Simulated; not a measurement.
The system is SrAs2Ru2.

```xyz
5
Lattice="-2.0874 2.0874 5.7005 2.0874 -2.0874 5.7005 2.0874 2.0874 -5.7005" Properties=species:S:1:pos:R:3 pbc="T T T"
Ru    0.0000    2.0874    2.8502
Ru    2.0874    0.0000    2.8502
Sr    0.0000    0.0000    0.0000
As    0.0000    0.0000    4.0676
As    0.0000    0.0000    7.3334
```

The cell is a database's computed one.

Base run:

| Property | Result |
| --- | --- |
| Program | unnamed code |
| Functional | r2SCAN |
| Potentials or basis | built-in PAW |
| Cutoff | 500 eV |
| Density cutoff | 2000 eV |
| k mesh | 9 × 9 × 9 |
| Occupations | fermi-dirac, width 0.05 eV |
| Spin | no spin polarisation |

Its results: band gap on the k mesh none (metal or under the smearing width); pressure -0.3 GPa; largest force 0.045 eV/Å.

After a change of settings the same cell gave: band gap on the k mesh none (metal or under the smearing width); pressure -2.6 GPa; largest force 0.045 eV/Å. Which change was it?
A. spin from no spin polarisation to spin-orbit coupling, no magnetisation; potential files from those of the base run to others of the same set
B. functional from r2SCAN to LDA; cutoff from 500 eV to 420 eV; density cutoff from 2000 eV to 1680 eV
C. functional from r2SCAN to BLYP; cutoff from 500 eV to 420 eV; density cutoff from 2000 eV to 1680 eV
D. functional from r2SCAN to PBEsol; cutoff from 500 eV to 420 eV; density cutoff from 2000 eV to 1680 eV

D.

Caveats: the PAW data sets come from PBE, with cores solved anew for the run's functional, which leaves a small shift of forces and pressure.

Not every run made on this cell is shown here.

Wall-clock times with 5 atoms in the input: BLYP band structure, 9 s; LDA band structure, 9.9 s; PBEsol band structure, 10 s; r2SCAN band structure, 16 s; r2SCAN band structure with spin-orbit coupling (2 runs), 2.3 to 2.9 min each. They ran on 2 threads of AMD EPYC 9R45 (Zen 5) or Intel Xeon 6975P-C (Granite Rapids). The times give a sense of scale, and aren't a controlled comparison. The hosts were shared with other jobs. The program was a development build.
